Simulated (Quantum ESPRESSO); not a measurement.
# TiS2 in Quantum ESPRESSO: a series of runs, part 2 of 3

Quantum ESPRESSO 7.5. Earlier steps stand in the parts before.

## Step 3: Work function, PBE

Contents of pw.in:

```
&CONTROL
  calculation = 'scf'
  prefix = 'pwscf'
  outdir = './tmp'
  pseudo_dir = './pseudo'
  tprnfor = .true.
  disk_io = 'low'
/
&SYSTEM
  ibrav = 0
  celldm(1) = 8
  nat = 6
  ntyp = 2
  ecutwfc = 45
  ecutrho = 270
  nbnd = 33
  occupations = 'smearing'
  smearing = 'fd'
  degauss = 0.00367493
/
&ELECTRONS
  conv_thr = 6d-09
  electron_maxstep = 150
  mixing_beta = 0.3
  mixing_mode = 'local-TF'
/
ATOMIC_SPECIES
S     32.0600 S.GGA_PBE-JTH.UPF
Ti    47.8670 Ti.GGA_PBE-JTH.UPF
CELL_PARAMETERS alat
  0.8059683274103  -0.0000000000000   0.0000000000000
 -0.4029841637049   0.6979890461828   0.0000000000000
  0.0000000000000   0.0000000000000   5.5611096611253
ATOMIC_POSITIONS crystal
S      0.6666666667    0.3333333334    0.3185727939
Ti     0.0000000000    0.0000000000    0.3790485293
S      0.3333333333    0.6666666666    0.4395242646
S      0.6666666667    0.3333333334    0.5604757354
Ti     0.0000000000    0.0000000000    0.6209514707
S      0.3333333333    0.6666666666    0.6814272061
K_POINTS automatic
9 9 1 0 0 0
```

Contents of pp_density.in:

```
&INPUTPP
  prefix = 'pwscf'
  outdir = './tmp'
  filplot = 'density.dat'
  plot_num = 0
/
&PLOT
  nfile = 1
  filepp(1) = 'density.dat'
  iflag = 3
  output_format = 6
  fileout = 'density.cube'
/
```

Contents of pp_potential.in:

```
&INPUTPP
  prefix = 'pwscf'
  outdir = './tmp'
  filplot = 'potential.dat'
  plot_num = 11
/
&PLOT
  nfile = 1
  filepp(1) = 'potential.dat'
  iflag = 3
  output_format = 6
  fileout = 'potential.cube'
/
```

Potentials or basis: JTH 2.0 PBE.

The run is started by

```console
> OMP_NUM_THREADS=1 mpirun -n 2 pw.x -nk 2 -in pw.in > pw.out
> OMP_NUM_THREADS=1 mpirun -n 1 pp.x -in pp_density.in > pp_density.out
> OMP_NUM_THREADS=1 mpirun -n 1 pp.x -in pp_potential.in > pp_potential.out
```

pw.out:

```text
This program is part of the open-source Quantum ESPRESSO suite
     for quantum simulation of materials; please cite
         "P. Giannozzi et al., J. Phys.:Condens. Matter 21 395502 (2009);
         "P. Giannozzi et al., J. Phys.:Condens. Matter 29 465901 (2017);
         "P. Giannozzi et al., J. Chem. Phys. 152 154105 (2020);
     in publications or presentations arising from this work. More details at

     file S.GGA_PBE-JTH.UPF: wavefunction(s)  3S 0S 3P 0P renormalized
     file Ti.GGA_PBE-JTH.UPF: wavefunction(s)  4S 3P 0P 3D 0D renormalized
     Message from routine setup:
     using ibrav=0 with symmetry is DISCOURAGED, use correct ibrav instead

     K-points division:     npool     =       2
     Subspace diagonalization in iterative solution of the eigenvalue problem:
     a serial algorithm will be used

     G-vector sticks info
     --------------------
     sticks:   dense  smooth     PW     G-vecs:    dense   smooth      PW
     Sum         769     511    151               120005    65259   10779
[... 392 lines left out ...]
   -11.0428 -11.0428 -10.9651 -10.9651  -3.4444  -3.4444  -3.3202  -3.2410
    -3.2410  -3.0753  -1.9582  -1.6732  -1.6732  -1.6296  -1.4519  -1.4519
     1.9889   1.9979   2.3717   2.3717   2.5341   2.5341   3.9187   3.9188
     4.2607

     the Fermi energy is     0.8396 ev

!    total energy              =    -633.15139150 Ry
     total all-electron energy =      -633.151392 Ry
     estimated scf accuracy    <          2.2E-09 Ry
     smearing contrib. (-TS)   =      -0.00069603 Ry
     internal energy E=F+TS    =    -633.15069547 Ry

     The total energy is F=E-TS. E is the sum of the following terms:
     one-electron contribution =   -1947.14607309 Ry
     hartree contribution      =     976.61386212 Ry
     xc contribution           =     -55.42063519 Ry
     ewald contribution        =     706.63935601 Ry
     one-center paw contrib.   =    -313.83720532 Ry

     convergence has been achieved in  22 iterations

     negative rho (up, down):  2.416E-01 0.000E+00

     Forces acting on atoms (cartesian axes, Ry/au):

     atom    1 type  1   force =     0.00000000    0.00000000   -0.00075321
     atom    2 type  2   force =    -0.00000000    0.00000000    0.00006055
     atom    3 type  1   force =     0.00000000    0.00000000   -0.00486975
     atom    4 type  1   force =     0.00000000    0.00000000    0.00486975
     atom    5 type  2   force =     0.00000000    0.00000000   -0.00006055
     atom    6 type  1   force =     0.00000000    0.00000000    0.00075321

     Total force =     0.006969     Total SCF correction =     0.000097

=------------------------------------------------------------------------------=
   JOB DONE.
=------------------------------------------------------------------------------=
```

pp_potential.out:

```text
This program is part of the open-source Quantum ESPRESSO suite
     for quantum simulation of materials; please cite
         "P. Giannozzi et al., J. Phys.:Condens. Matter 21 395502 (2009);
         "P. Giannozzi et al., J. Phys.:Condens. Matter 29 465901 (2017);
         "P. Giannozzi et al., J. Chem. Phys. 152 154105 (2020);
     in publications or presentations arising from this work. More details at

     file S.GGA_PBE-JTH.UPF: wavefunction(s)  3S 0S 3P 0P renormalized
     file Ti.GGA_PBE-JTH.UPF: wavefunction(s)  4S 3P 0P 3D 0D renormalized

     IMPORTANT: XC functional enforced from input :
     Exchange-correlation= PBE
                           (   1   4   3   4   0   0   0)
     Any further DFT definition will be discarded
     Please, verify this is what you really want

     G-vector sticks info
     --------------------
     sticks:   dense  smooth     PW     G-vecs:    dense   smooth      PW
     Sum         769     511    151               120005    65259   10779

     Using Slab Decomposition

     Check: negative core charge=   -0.000011

     negative rho (up, down):  2.416E-01 0.000E+00

     Calling punch_plot, plot_num =  11
     Writing data to file  potential.dat
     Reading data from file  potential.dat

     Writing data to be plotted to file potential.cube
     Plot Type: 3D                     Output format: Gaussian cube

=------------------------------------------------------------------------------=
   JOB DONE.
=------------------------------------------------------------------------------=
```

Run time: 84 s. Hardware: 2 MPI ranks of Intel Xeon Platinum 8488C (Sapphire Rapids), shared host; peak memory 0.64 GiB.

What came out:

| Quantity | Value |
| --- | --- |
| Free energy | -8614.4635 eV |
| Largest force | 0.125 eV/Å |
| Band gap on the k mesh | none (metal or under the smearing width) |
| Work function of the upper face | 5.82 eV |
| Work function of the lower face | 5.82 eV |

Forces in eV/Å, atoms in the order of the input:
```
S    0.000  0.000 -0.019
Ti   0.000  0.000  0.002
S    0.000  0.000 -0.125
S    0.000  0.000  0.125
Ti   0.000  0.000 -0.002
S    0.000  0.000  0.019
```

## Step 4: Work function, PBE

Edit pw.in of step 3 so:

```diff
@@ -13,4 +13,3 @@
   ntyp = 2
-  ecutwfc = 45
-  ecutrho = 270
+  ecutwfc = 90
   nbnd = 33
@@ -27,4 +26,4 @@
 ATOMIC_SPECIES
-S     32.0600 S.GGA_PBE-JTH.UPF
-Ti    47.8670 Ti.GGA_PBE-JTH.UPF
+S     32.0600 S.upf
+Ti    47.8670 Ti.upf
 CELL_PARAMETERS alat
```

pp_density.in is that of step 3.

pp_potential.in is that of step 3.

Contents of pp_elf.in:

```
&INPUTPP
  prefix = 'pwscf'
  outdir = './tmp'
  filplot = 'elf.dat'
  plot_num = 8
/
&PLOT
  nfile = 1
  filepp(1) = 'elf.dat'
  iflag = 3
  output_format = 6
  fileout = 'elf.cube'
/
```

Potentials or basis: PseudoDojo 0.4 SR PBE stringent.

The run is started by

```console
> OMP_NUM_THREADS=1 mpirun -n 2 pw.x -nk 2 -in pw.in > pw.out
> OMP_NUM_THREADS=1 mpirun -n 1 pp.x -in pp_density.in > pp_density.out
> OMP_NUM_THREADS=1 mpirun -n 1 pp.x -in pp_potential.in > pp_potential.out
> OMP_NUM_THREADS=1 mpirun -n 1 pp.x -in pp_elf.in > pp_elf.out
```

pw.out:

```text
This program is part of the open-source Quantum ESPRESSO suite
     for quantum simulation of materials; please cite
         "P. Giannozzi et al., J. Phys.:Condens. Matter 21 395502 (2009);
         "P. Giannozzi et al., J. Phys.:Condens. Matter 29 465901 (2017);
         "P. Giannozzi et al., J. Chem. Phys. 152 154105 (2020);
     in publications or presentations arising from this work. More details at

     Message from routine setup:
     using ibrav=0 with symmetry is DISCOURAGED, use correct ibrav instead

     K-points division:     npool     =       2
     Subspace diagonalization in iterative solution of the eigenvalue problem:
     a serial algorithm will be used

     G-vector sticks info
     --------------------
     sticks:   dense  smooth     PW     G-vecs:    dense   smooth      PW
     Sum        1039    1039    301               185063   185063   28223

     Using Slab Decomposition

     bravais-lattice index     =            0
     lattice parameter (alat)  =       8.0000  a.u.
     unit-cell volume          =    1601.7621 (a.u.)^3
     number of atoms/cell      =            6
[... 239 lines left out ...]
     4.4581
[... 83 lines left out ...]
   -56.8857 -56.8856 -33.1749 -33.1749 -33.1748 -33.1748 -33.1056 -33.1056
   -11.1109 -11.1109 -11.0337 -11.0337  -3.5133  -3.5133  -3.3871  -3.3103
    -3.3103  -3.1432  -2.0282  -1.7315  -1.7315  -1.7010  -1.5087  -1.5087
     1.9268   1.9360   2.3133   2.3133   2.4755   2.4755   3.8714   3.8714
     4.2122

     the Fermi energy is     0.7777 ev

!    total energy              =    -326.02202423 Ry
     estimated scf accuracy    <          5.0E-09 Ry
     smearing contrib. (-TS)   =      -0.00068286 Ry
     internal energy E=F+TS    =    -326.02134137 Ry

     The total energy is F=E-TS. E is the sum of the following terms:
     one-electron contribution =   -1952.21520613 Ry
     hartree contribution      =     979.50474258 Ry
     xc contribution           =     -59.95023383 Ry
     ewald contribution        =     706.63935601 Ry

     convergence has been achieved in  18 iterations

     Forces acting on atoms (cartesian axes, Ry/au):

     atom    1 type  1   force =     0.00000000   -0.00000000    0.00044425
     atom    2 type  2   force =     0.00000000   -0.00000000   -0.00000168
     atom    3 type  1   force =     0.00000000    0.00000000   -0.00596891
     atom    4 type  1   force =     0.00000000    0.00000000    0.00596891
     atom    5 type  2   force =     0.00000000   -0.00000000    0.00000168
     atom    6 type  1   force =     0.00000000   -0.00000000   -0.00044425

     Total force =     0.008465     Total SCF correction =     0.000086

=------------------------------------------------------------------------------=
   JOB DONE.
=------------------------------------------------------------------------------=
```

pp_density.out:

```text
This program is part of the open-source Quantum ESPRESSO suite
     for quantum simulation of materials; please cite
         "P. Giannozzi et al., J. Phys.:Condens. Matter 21 395502 (2009);
         "P. Giannozzi et al., J. Phys.:Condens. Matter 29 465901 (2017);
         "P. Giannozzi et al., J. Chem. Phys. 152 154105 (2020);
     in publications or presentations arising from this work. More details at

     IMPORTANT: XC functional enforced from input :
     Exchange-correlation= PBE
                           (   1   4   3   4   0   0   0)
     Any further DFT definition will be discarded
     Please, verify this is what you really want

     G-vector sticks info
     --------------------
     sticks:   dense  smooth     PW     G-vecs:    dense   smooth      PW
     Sum        1039    1039    301               185063   185063   28223

     Using Slab Decomposition

     Calling punch_plot, plot_num =   0
     Writing data to file  density.dat
     Reading data from file  density.dat

     Writing data to be plotted to file density.cube
     Plot Type: 3D                     Output format: Gaussian cube

=------------------------------------------------------------------------------=
   JOB DONE.
=------------------------------------------------------------------------------=
```

pp_potential.out:

```text
This program is part of the open-source Quantum ESPRESSO suite
     for quantum simulation of materials; please cite
         "P. Giannozzi et al., J. Phys.:Condens. Matter 21 395502 (2009);
         "P. Giannozzi et al., J. Phys.:Condens. Matter 29 465901 (2017);
         "P. Giannozzi et al., J. Chem. Phys. 152 154105 (2020);
     in publications or presentations arising from this work. More details at

     IMPORTANT: XC functional enforced from input :
     Exchange-correlation= PBE
                           (   1   4   3   4   0   0   0)
     Any further DFT definition will be discarded
     Please, verify this is what you really want

     G-vector sticks info
     --------------------
     sticks:   dense  smooth     PW     G-vecs:    dense   smooth      PW
     Sum        1039    1039    301               185063   185063   28223

     Using Slab Decomposition

     Calling punch_plot, plot_num =  11
     Writing data to file  potential.dat
     Reading data from file  potential.dat

     Writing data to be plotted to file potential.cube
     Plot Type: 3D                     Output format: Gaussian cube

=------------------------------------------------------------------------------=
   JOB DONE.
=------------------------------------------------------------------------------=
```

Wall time 2.9 min (2 MPI ranks of Intel Xeon Platinum 8488C (Sapphire Rapids), shared host); peak memory 0.78 GiB.

What came out:

| Property | Result |
| --- | --- |
| Free energy | -4435.7556 eV |
| Largest force | 0.153 eV/Å |
| Band gap on the k mesh | none (metal or under the smearing width) |
| Work function of the upper face | 5.82 eV |
| Work function of the lower face | 5.82 eV |

Forces in eV/Å, atoms in the order of the input:
```
S    0.000  0.000  0.011
Ti   0.000  0.000  0.000
S    0.000  0.000 -0.153
S    0.000  0.000  0.153
Ti   0.000  0.000  0.000
S    0.000  0.000 -0.011
```

[end of part 2 of 3]
